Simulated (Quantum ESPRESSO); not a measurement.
The system is CaS (Oldhamite).

```
CELL_PARAMETERS angstrom
0.00000 2.84300 2.84300
2.84300 0.00000 2.84300
2.84300 2.84300 0.00000
ATOMIC_POSITIONS crystal
Ca 0.00000 0.00000 0.00000
S 0.50000 0.50000 0.50000
```

Base run:

```yaml
Program: Quantum ESPRESSO 7.5
Functional: LDA
Potentials_or_basis: GBRV 1.5 LDA
Cutoff: 612 eV
Density_cutoff: 4898 eV
k_mesh: 8 × 8 × 8
Occupations: fermi-dirac, width 0.05 eV
Spin: no spin polarisation
```

Its results: band gap on the k mesh 2.14 eV, indirect (least direct gap 2.97 eV); pressure -3.9 GPa.

Question: The run is repeated on the same cell with these changes: functional from LDA to PBEsol; potentials or basis from GBRV 1.5 LDA to GBRV 1.5 PBEsol. What comes out?

Answer: Band gap on the k mesh 2.23 eV, indirect (least direct gap 3.05 eV); pressure -1.7 GPa.

Wall times with 2 atoms in the input: PBEsol band structure, 27 s; LDA band structure, 28 s. They ran on 2 MPI ranks of Arm Neoverse V2. Each time covers all that its run computed. The hosts were shared with other jobs.
